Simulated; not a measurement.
**YSi2: a hydrostatic pressure series**

The task here is to estimate one member of a computed series from the others.

Computed with an electronic-structure code (DFT PBEsol, scalar-relativistic, plane waves, PAW, unless a step's input says otherwise).

2 further runs of the same task are left out: 2 set aside as unsound or not needed.

**The structure to begin with**

The structure is hexagonal, space group P6/mmm (No. 191). The conventional cell has a = 4.062 Å, b = 4.062 Å, c = 3.902 Å, α = 90.00°, β = 90.00°, γ = 120.00°. Around Y (site symmetry 6/mmm) lie 12 Si at 3.05 Å. Around Si (site symmetry -6m2) lie 3 Si at 2.35 Å and 6 Y at 3.05 Å.

Coordinates:

```cif
data_structure
_symmetry_space_group_name_H-M 'P6/mmm'
_symmetry_Int_Tables_number 191
_cell_length_a 4.0625
_cell_length_b 4.0625
_cell_length_c 3.9024
_cell_angle_alpha 90.000
_cell_angle_beta 90.000
_cell_angle_gamma 120.000
_cell_volume 55.78
loop_
_atom_site_label
_atom_site_type_symbol
_atom_site_symmetry_multiplicity
_atom_site_Wyckoff_symbol
_atom_site_fract_x
_atom_site_fract_y
_atom_site_fract_z
_atom_site_occupancy
Y1 Y 1 a 0.00000 0.00000 0.00000 1
Si1 Si 2 d 0.33333 0.66667 0.50000 1
```

This cell was relaxed beforehand with the same method: volume 18.59 Å³/atom, gap on the mesh none (metal).

Set-up of the first run:

The input, input.yaml:

```yaml
crystal:
  lattice:
    - [4.1010399736, 0.0, 0.0]
    - [-2.0505199868, 3.5516047991, 0.0]
    - [0.0, 0.0, 3.9394053615]
  atoms:
    - { symbol: "Y", position: [0.0, 0.0, 0.0] }
    - { symbol: Si, position: [0.3333333333, 0.6666666667, 0.5] }
    - { symbol: Si, position: [0.6666666667, 0.3333333333, 0.5] }
basis:
  ecutwfc: 420
kpoints:
  mp_grid: { grid: [12, 12, 12] }
hamiltonian:
  xc: pbesol
scf:
  occupations: { method: gaussian, width: 0.1 }
output:
  forces: true
  stress: true
  eigenvalues: true
relax:
  adjacent_minimum: "off"
  f_tol: 0.008
  max_steps: 50
  cell: { stress_tol: 0.08, p_target: -3.0 }
```

Launch:

```sh
$ dft run input.yaml --threads 1 --pin off --max-ram 2560MiB --backend cpu --events-out ev --progress --plain --runs-dir out
```

Steps of the session up to this table: Target pressure -3 GPa; Target pressure 3 GPa; Relaxing at 8 GPa; Target pressure 15 GPa; Relaxing at 30 GPa; Relaxing at 60 GPa.

One table of the session follows, with a row left open; its other results are not shown here.

It belongs to the step «Volume, cell and gap against pressure». Lengths are those of the vectors of the cell that was run:

| P (GPa) | V (Å³/atom) | a (Å) | b (Å) | c (Å) | ΔH (eV/atom) |
| --- | --- | --- | --- | --- | --- |
| -3 | 19.26 | 4.104 | 4.104 | 3.962 | -0.354 |
| 0 | 18.59 | 4.062 | 4.062 | 3.902 | 0.000 |
| 3 | 18.01 | 4.025 | 4.025 | 3.851 | 0.343 |
| 8 | ? | ? | ? | ? | ? |
| 15 | 16.38 | 3.930 | 3.930 | 3.675 | 1.626 |
| 30 | 15.02 | 3.857 | 3.857 | 3.499 | 3.093 |
| 60 | 13.22 | 3.773 | 3.773 | 3.217 | 5.721 |

Estimate the missing values for P (GPa) = 8.

Worked estimate for «V (Å³/atom)». A straight line through the neighbours (3, 18.01) and (15, 16.38) gives 18.01 + (16.38 − 18.01) × (8 − 3) / (15 − 3) = 17.33; a parabola fitted to 4 rows on both sides gives 17.28.

The run gave: V (Å³/atom): 17.24; a (Å): 3.980; b (Å): 3.980; c (Å): 3.770; ΔH (eV/atom): 0.892. In «V (Å³/atom)» the line misses by +0.09 and the parabola by +0.04.

ΔH is E + PV over the energy at zero pressure; a, b and c are the vectors of the computed cell. 

Limits of these values: Other structures may take over in this range; these runs cannot find them.

Run times: 7 timed runs behind this (inputs of 3 atoms) took 20 to 43 s of wall time each (median 27 s), on one thread of Arm Neoverse N1 or Intel Xeon Platinum 8375C (Ice Lake). Of these: PBEsol cell relaxation, 43 s. The hosts were shared, and the program was a development build.
